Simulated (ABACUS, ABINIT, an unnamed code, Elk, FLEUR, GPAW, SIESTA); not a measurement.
BiTeBr: 7 runs at one level of theory

```
CELL_PARAMETERS angstrom
4.30963 0.00000 0.00000
-2.15481 3.73224 0.00000
0.00000 0.00000 6.80777
ATOMIC_POSITIONS crystal
Bi 0.00000 0.00000 0.00615
Te 0.33333 0.66667 0.26093
Br 0.66667 0.33333 0.73292
```

The cell is a database's computed one, not the measured one.

Alike in all runs: task single point; functional PBEsol; k mesh 7 × 7 × 4; occupations fermi-dirac, width 0.05 eV; no spin polarisation; no spin-orbit coupling. Pressure is positive in compression and, in plane waves, holds the error of the finite cutoff.

```json
{"program and potentials": "SIESTA, files PseudoDojo sr-pbesol-0.4.1-standard, DZP (energy shift 0.003 Ry; two zetas on semicore shells)", "plane-wave cutoff (eV)": "-", "notes": "atomic basis; 12.67 valence electrons an atom on average", "pressure (GPa)": "-0.31", "largest force (eV/Å)": "0.310"}
{"program and potentials": "ABACUS, PseudoDojo NC SR 0.4.1 PBEsol standard, plane waves", "plane-wave cutoff (eV)": "1129", "notes": "12.67 valence electrons an atom on average", "pressure (GPa)": "-1.01", "largest force (eV/Å)": "0.114"}
{"program and potentials": "FLEUR, all-electron, FLAPW", "plane-wave cutoff (eV)": "-", "notes": "-", "pressure (GPa)": "-", "largest force (eV/Å)": "0.109"}
{"program and potentials": "unnamed code, all-electron LAPW, scalar-relativistic", "plane-wave cutoff (eV)": "-", "notes": "-", "pressure (GPa)": "-1.07", "largest force (eV/Å)": "0.111"}
{"program and potentials": "ABINIT, PseudoDojo NC SR PBEsol v0.4.1 standard", "plane-wave cutoff (eV)": "1088", "notes": "12.67 valence electrons an atom on average", "pressure (GPa)": "-1.01", "largest force (eV/Å)": "0.111"}
{"program and potentials": "Elk, all-electron APW+lo, large basis", "plane-wave cutoff (eV)": "-", "notes": "-", "pressure (GPa)": "-", "largest force (eV/Å)": "0.108"}
{"program and potentials": "GPAW, PAW data sets generated for this functional", "plane-wave cutoff (eV)": "600", "notes": "9.33 valence electrons an atom on average", "pressure (GPa)": "-1.16", "largest force (eV/Å)": "0.113"}
```

Force on atom 1 (Bi), eV/Å:

```csv
program and potentials,x,y,z
"SIESTA, files PseudoDojo sr-pbesol-0.4.1-standard, DZP (energy shift 0.003 Ry; two zetas on semicore shells)",0.000,0.000,-0.310
"ABACUS, PseudoDojo NC SR 0.4.1 PBEsol standard, plane waves",0.000,0.000,-0.057
"FLEUR, all-electron, FLAPW",0.000,0.000,-0.037
"unnamed code, all-electron LAPW, scalar-relativistic",0.000,0.000,-0.035
"ABINIT, PseudoDojo NC SR PBEsol v0.4.1 standard",0.000,0.000,-0.057
"Elk, all-electron APW+lo, large basis",0.000,0.000,-0.045
"GPAW, PAW data sets generated for this functional",0.000,0.000,-0.020
```

The pressure spans -1.16 (GPAW, PAW data sets generated for this functional) to -0.31 GPa (SIESTA, files PseudoDojo sr-pbesol-0.4.1-standard, DZP (energy shift 0.003 Ry; two zetas on semicore shells)), with all-electron results at -1.07. Rows in atomic bases carry the error of their basis and grid, which can be large.

Differences between rows come from potentials, basis sets and numerical settings, since the functional is the same but for its coding. Runs on potential files found faulty are left out.

Wall times with 3 atoms in the input: PBEsol single point in the unnamed code, 32 s on 2 threads. The hosts were shared, so the times are rough. The unnamed code was a development build.
